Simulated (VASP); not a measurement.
# Assorted systems: effective masses

r2SCAN, effective masses by finite differences, VASP 6.6.1. Cutoff, mesh and other numerical settings are chosen for each system.

| System | Space group | k mesh | Electron density-of-states mass, one valley | Gap between the edges (eV) |
|---|---|---|---|---|
| GaN | P6_3mc | 14 × 14 × 8 | 0.184 | 2.38 |
| AlP | F-43m | 12 × 12 × 12 | 0.356 | 1.90 |
| ZnS | F-43m | 12 × 12 × 12 | 0.192 | 2.68 |
| CaSe | Fm-3m | 11 × 11 × 11 | 0.484 | 2.49 |
| CdSe | F-43m | 11 × 11 × 11 | 0.091 | 1.02 |

Limits: very small steps in k measure the noise of the levels more than their curvature; spin-orbit coupling is left out, which matters most with heavy elements.

## Input for ZnS (F-43m)

INCAR.step1:
```
PREC = Accurate ; ENCUT = 750
EDIFF = 1E-8 ; ISMEAR = 0
SIGMA = 0.02 ; LASPH = T
LREAL = F ; ALGO = Normal
NELM = 120 ; LWAVE = T
LCHARG = F ; NBANDS = 16
KPAR = 2 ; METAGGA = R2SCAN
LMIXTAU = T
```

INCAR.step2, as INCAR.step1 but for:
```
+ ISTART = 1
+ LORBIT = 10
```

INCAR.step3, as INCAR.step2 but for:
```
- LWAVE = T
+ LWAVE = F
```

KPOINTS:
```
Automatic mesh
0
Gamma
  12 12 12
  0 0 0
```

KPOINTS_OPT.step1:
```
path GXWKGLUWLK,UX
16
line-mode
reciprocal
 0.0000000000  0.0000000000  0.0000000000  G
 0.5000000000  0.0000000000  0.5000000000  X

 0.5000000000  0.0000000000  0.5000000000  X
 0.5000000000  0.2500000000  0.7500000000  W

 0.5000000000  0.2500000000  0.7500000000  W
 0.3750000000  0.3750000000  0.7500000000  K

 0.3750000000  0.3750000000  0.7500000000  K
[... 10 lines left out ...]

 0.5000000000  0.2500000000  0.7500000000  W
 0.5000000000  0.5000000000  0.5000000000  L

 0.5000000000  0.5000000000  0.5000000000  L
 0.3750000000  0.3750000000  0.7500000000  K

 0.6250000000  0.2500000000  0.6250000000  U
 0.5000000000  0.0000000000  0.5000000000  X
```

KPOINTS_OPT.step2:
```
band edges and their surroundings
46
Reciprocal
  0.0000000000   0.0000000000   0.0000000000 1
  0.0000000000   0.0129010997   0.0129010997 1
 -0.0000000000  -0.0129010997  -0.0129010997 1
  0.0129010997   0.0000000000   0.0129010997 1
 -0.0129010997   0.0000000000  -0.0129010997 1
  0.0129010997   0.0129010997   0.0000000000 1
 -0.0129010997  -0.0129010997   0.0000000000 1
[... 34 lines left out ...]
 -0.0258021994  -0.0129010997  -0.0129010997 1
  0.0091224551   0.0091224551   0.0182449101 1
 -0.0091224551  -0.0091224551  -0.0182449101 1
  0.0148969068   0.0148969068   0.0148969068 1
 -0.0148969068  -0.0148969068  -0.0148969068 1
```

KPOINTS_OPT.step3:
```
band edges and their surroundings
46
Reciprocal
  0.0000000000   0.0000000000   0.0000000000 1
  0.0000000000   0.0021501833   0.0021501833 1
 -0.0000000000  -0.0021501833  -0.0021501833 1
  0.0021501833   0.0000000000   0.0021501833 1
 -0.0021501833   0.0000000000  -0.0021501833 1
  0.0021501833   0.0021501833   0.0000000000 1
 -0.0021501833  -0.0021501833   0.0000000000 1
[... 34 lines left out ...]
 -0.0043003666  -0.0021501833  -0.0021501833 1
  0.0015204092   0.0015204092   0.0030408184 1
 -0.0015204092  -0.0015204092  -0.0030408184 1
  0.0024828178   0.0024828178   0.0024828178 1
 -0.0024828178  -0.0024828178  -0.0024828178 1
```

POSCAR:
```
ZnS
1.0
    0.0000000000      2.7020000000      2.7020000000
    2.7020000000      0.0000000000      2.7020000000
    2.7020000000      2.7020000000      0.0000000000
Zn S
1 1
Direct
    0.7500000000      0.7500000000      0.7500000000
    0.0000000000      0.0000000000      0.0000000000
```

Commands (each step's output is kept before the next begins):
```
cat potpaw_PBE.64/Zn/POTCAR potpaw_PBE.64/S/POTCAR > POTCAR
cp INCAR.step1 INCAR
cp KPOINTS_OPT.step1 KPOINTS_OPT
mpirun -np 2 vasp_std > vasp.out
cp INCAR.step2 INCAR
cp KPOINTS_OPT.step2 KPOINTS_OPT
mpirun -np 2 vasp_std > vasp.out
cp INCAR.step3 INCAR
cp KPOINTS_OPT.step3 KPOINTS_OPT
mpirun -np 2 vasp_std > vasp.out
```

Cost: 5 timed runs behind this (inputs of 2 to 4 atoms) took 3.8 to 11 min of wall time each (median 7.3 min), on 2 to 4 MPI ranks of various AMD EPYC and Intel Xeon processors. The hosts were shared with other jobs.
